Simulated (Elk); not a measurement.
The system is CsH.

```
Cs H
1.0
     0.00000    3.18800    3.18800
     3.18800    0.00000    3.18800
     3.18800    3.18800    0.00000
Cs H
1 1
Direct
  0.00000 0.00000 0.00000
  0.50000 0.50000 0.50000
```

Program: Elk 11.2.3 (patched build). Alike in all runs: cell as given; smearing fermi-dirac 0.05 eV. Hardware: 4 threads of Arm Neoverse V1, on a shared host.

Question: Order these runs on this cell by their wall time, lowest first.
A. task band structure; level PBEsol; potentials or basis APW+lo; spin off; k mesh 7 × 7 × 7; band path G-X-W-K-G-L-U-W-L-K; tasks [0, 21]; muffin-tin radii H 1.4, Cs 2.8 bohr; gmaxvr 14; lmaxapw 9; rgkmax 8; mesh quality not flagged
B. task Wannier functions; level LDA; potentials or basis APW+lo; spin SOC, no magnetisation; k mesh 4 × 4 × 4; tasks [0]; muffin-tin radii Cs 2.8, H 1.4 bohr; gmaxvr 14; lmaxapw 9; rgkmax 8; mesh quality coarse
C. task single point; level PBEsol; potentials or basis APW+lo converged; spin off; k mesh 7 × 7 × 7; tasks [0, 33, 43, 53]; muffin-tin radii H 1.4, Cs 2.8 bohr; gmaxvr 20; lmaxapw 10; rgkmax 10; mesh quality not flagged

Answer: A (13 s), C (70 s), B (150 s).

Caveats: some runs use coarse meshes.

Not every run made on this cell is shown here.
